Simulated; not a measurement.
# Cs2ThCl6

**The experiment.** The Crystallography Open Database holds a cell as deposited of trigonal Cs2ThCl6 (space group P-3m1), temperature not stated (1956): a, c = 7.614, 6.038 Å, 33.68 Å³/atom.

Computed with an electronic-structure code (plane waves, PAW, 500 eV cutoff): r²SCAN, scalar-relativistic, no spin polarisation, 4×4×4 k-mesh, Gaussian smearing of 0.05 eV; PAW files: the program's generated set soft_2.

```yaml
crystal:
  lattice:
    - [7.64491, 0.00000, 0.00000]
    - [-3.82245, 6.62068, 0.00000]
    - [0.00000, 0.00000, 6.09693]
  atoms:
    - { symbol: Cs, position: [0.33333, 0.66667, 0.73282] }
    - { symbol: Cs, position: [0.66667, 0.33333, 0.26718] }
    - { symbol: Th, position: [0.00000, 0.00000, 0.00000] }
    - { symbol: Cl, position: [0.16986, 0.83014, 0.24153] }
    - { symbol: Cl, position: [0.16986, 0.33973, 0.24153] }
    - { symbol: Cl, position: [0.66027, 0.83014, 0.24153] }
    - { symbol: Cl, position: [0.83014, 0.16986, 0.75847] }
    - { symbol: Cl, position: [0.33973, 0.16986, 0.75847] }
    - { symbol: Cl, position: [0.83014, 0.66027, 0.75847] }
```

The chain of runs began from a cell as deposited in COD, expanded in volume.

The cell above was scaled in volume, and shape and atoms were relaxed at each volume within its symmetry. Energies are counted from the cell above.

The cell is relaxed to zero pressure at this level.

| V (Å³/atom) | ΔE (meV/atom) | P (GPa) | gap on the mesh (eV) |
| --- | --- | --- | --- |
| 32.92 | 2.6 | 0.64 | 5.21 |
| 33.60 | 0.6 | 0.30 | 5.21 |
| 34.29 | 0.0 | 0.01 | 5.21 |
| 34.97 | 0.5 | -0.26 | 5.21 |
| 35.66 | 2.1 | -0.47 | 5.21 |
| 36.69 | 6.0 | -0.75 | 5.21 |

(1) What do the points give for the equilibrium volume, the bulk modulus and its pressure derivative (third-order Birch–Murnaghan)?

Answer:

(1) V0 = 34.30 Å³/atom, B0 = 13.7 GPa, B0′ isn't fixed: the energies give 6.8, and a fit of the pressures differs by over 0.35.

B0·V0 = 13.7 GPa × 34.30 Å³ = 2.94 eV/atom sets the scale: near the minimum ΔE ≈ ½ B0 V0 x², with x = V/V0 − 1, and a pressure of 0.14 GPa squeezes the volume by about 1 %. At the ends of the curve: x = −4.0 % predicts 2.4 meV/atom and the run gives 2.6; x = +7.0 % predicts 7.1 meV/atom and the run gives 6.0. Compression costs more and expansion less than the parabola says, since the crystal stiffens as it shrinks; B0′ measures that.

**Against experiment.** r²SCAN gives 7.645, 6.097 Å and 34.29 Å³/atom, +1.8 % in volume (+0.6 % in length) from the database's cell. The static lattice lacks zero-point motion and thermal expansion, roughly 2.6 to 6.6 % in volume at 300 K (room temperature assumed) by Grüneisen's rule, γ·3k_BT/(B0·V0) with γ of 1 to 2.5, so this level's own overestimate is larger than the figure, nearer 4 to 8 %. Spin–orbit coupling, left out, also moves the volume of such heavy elements' compounds.

Semilocal functionals underestimate band gaps, commonly by a third or more. Scalar-relativistic only: spin–orbit splittings of the heavy atoms' levels are missing.

Wall time of the runs with 9 atoms in the input, where recorded: r2SCAN fixed-volume relaxation (5 runs), 14 to 17 s each; r2SCAN single point, 20 s. They ran on 8 threads (processor not recorded). Each time covers all that its run computed. The program was a development build.
